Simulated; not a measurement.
## LDA, PBE, PBEsol and r²SCAN on Sb

```
Sb
1.0
     0.00000    2.30500    2.30500
     2.30500    0.00000    2.30500
     2.30500    2.30500    0.00000
Sb
1
Cartesian
  0.0000 0.0000 0.0000
```

The cell comes from COD entry 9013009, which wasn't checked; take it as a given geometry.

No spin–orbit coupling, which matters for the heavy atoms here.

One fixed cell is solved with several functionals by LAPW (all electrons), scalar-relativistically. A positive pressure means that the functional wants a larger cell.

Numerical set-up: a Γ-centred 12×12×12 k mesh, Fermi–Dirac smearing of 0.05 eV, basis error target 1 meV/atom, no spin polarisation.

```
setting  P (GPa)  lowest level at Γ above −25 eV, from the valence-band top or, without a gap, the Fermi level (eV)
    PBE        ?                                                                                             -13.77
    LDA     3.87                                                                                             -13.79
 PBEsol     5.17                                                                                             -13.78
 r²SCAN     7.95                                                                                                  ?
```

(1) Fill in "P (GPa)" for the row "PBE".

(2) Fill in "lowest level at Γ above −25 eV, from the valence-band top or, without a gap, the Fermi level (eV)" for the row "r²SCAN".

Results:

(1) 8.71.

(2) -14.48.

Time and hardware: 4 timed runs behind this took 2.1 to 7.5 s of wall time each, on one thread (processor not recorded). The program was a development build.
